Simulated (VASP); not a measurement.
Input of a VASP 6.6.1 run:

Contents of INCAR:

```
AGGAC = 0.0 ; ALGO = Normal
EDIFF = 1E-6 ; EDIFFG = -0.01
ENCUT = 600 ; GGA = RE
IBRION = 2 ; ISIF = 3
ISMEAR = -1 ; LASPH = True
LCHARG = False ; LREAL = False
LUSE_VDW = True ; LWAVE = False
NELM = 60 ; NSW = 60
PREC = Accurate ; SIGMA = 0.05
```

File KPOINTS:

```
k-points
0
Gamma
  5 5 5
```

The input POSCAR:

```
Sr3SnO
1.0
    5.1200000000      0.0000000000      0.0000000000
    0.0000000000      5.1200000000      0.0000000000
    0.0000000000      0.0000000000      5.1200000000
Sn Sr O
1 3 1
Direct
    0.0000000000      0.0000000000      0.0000000000
    0.5000000000      0.5000000000      0.0000000000
    0.5000000000      0.0000000000      0.5000000000
    0.0000000000      0.5000000000      0.5000000000
    0.5000000000      0.5000000000      0.5000000000
```

Potentials or basis: VASP PAW PBE potentials, release 64 (Sn_d, Sr_sv, O).

The run is started by

```sh
$ cat potpaw_PBE.64/Sn_d/POTCAR potpaw_PBE.64/Sr_sv/POTCAR potpaw_PBE.64/O/POTCAR > POTCAR
$ mpirun -np 1 vasp_std > vasp.out
```

**Question.** Predict the relaxed volume.

**Answer.** 28.58 Å³/atom.

**Question.** What does it give for the band gap on the k mesh?

**Answer.** None (metal or under the smearing width).

**Question.** What does it give for the space group after relaxing (to 0.05 Å)?

**Answer.** Pm-3m (No. 221).

Final structure:
```
CELL_PARAMETERS angstrom
5.22804 0.00000 0.00000
0.00000 5.22804 0.00000
0.00000 0.00000 5.22804
ATOMIC_POSITIONS crystal
Sn 0.00000 0.00000 0.00000
Sr 0.50000 0.50000 0.00000
Sr 0.50000 0.00000 0.50000
Sr 0.00000 0.50000 0.50000
O 0.50000 0.50000 0.50000
```

Caveat: the PAW data sets were made with another functional, which shifts forces and pressure a little. Zero-point motion and thermal expansion aren't in these numbers.

The vdW-DF cell relaxation behind this (5 atoms in its input) took 7.2 min of wall time on one MPI rank of Intel Xeon Platinum 8488C (Sapphire Rapids). The host was shared, so the time is rough.
